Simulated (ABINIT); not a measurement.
Write the native input for ABINIT 10.8.3 (patched build) that does the following.

- Task: single point
- Functional: PBE
- Potentials or basis: JTH PAW PBE v2.0
- Cutoff: 626 eV
- k mesh: 7 × 7 × 6
- Occupations: fermi-dirac, width 0.05 eV
- Spin: no spin polarisation
- Fine-grid cutoff: 1224.51 eV

PbO (Litharge):

```xyz
4
Lattice="3.9900 0.0000 0.0000 0.0000 3.9900 0.0000 0.0000 0.0000 5.0100" Properties=species:S:1:pos:R:3 pbc="T T T"
Pb    1.9950    0.0000    3.8076
Pb    0.0000    1.9950    1.2024
O     1.9950    1.9950    0.0000
O     0.0000    0.0000    0.0000
```

The input as run:

run.abi

```
pp_dirpath "./"
pseudos "Pb.GGA_PBE-JTH.xml, O.GGA_PBE-JTH.xml"

acell 7.5400072373 7.5400072373 9.4675278844
rprim
     1.0000000000     0.0000000000     0.0000000000
     0.0000000000     1.0000000000     0.0000000000
     0.0000000000     0.0000000000     1.0000000000
ntypat 2
znucl 82 8
natom 4
typat 1 1 2 2
xred
     0.5000000000     0.0000000000     0.7600000000
     0.0000000000     0.5000000000     0.2400000000
     0.5000000000     0.5000000000     0.0000000000
     0.0000000000     0.0000000000     0.0000000000

ecut 23.0
pawecutdg 45.0
pawxcdev 0

kptopt 1
ngkpt 7 7 6
nshiftk 1
shiftk 0.0 0.0 0.0

ixc 11

nband 24
occopt 3
tsmear 0.05 eV

nstep 100
tolvrs 1.0e-9

iomode 3
prtwf 0
prtden 0
prteig 0
prtebands 0
enunit 2
```

Potentials or basis: JTH PAW PBE v2.0.

The run is started by

```bash
$ abinit run.abi > log 2>&1
```

It gave:

```yaml
Pressure: 2.9 GPa
Largest_force: 0.017 eV/Å
Band_gap_on_the_k_mesh: 1.42 eV, indirect (least direct gap 2.37 eV)
Valence_electrons_inside_the_program's_atomic_spheres: Pb 11.34; O 4.48
```

Caveat: spin-orbit coupling is left out, which as a rule narrows the gap of such compounds by several tenths of an eV; an odd mesh through Γ misses points on the zone boundary, where band edges often lie.

Wall time 4.3 min on 1 thread of Arm Neoverse V1, on a shared host, peak memory 0.19 GiB.
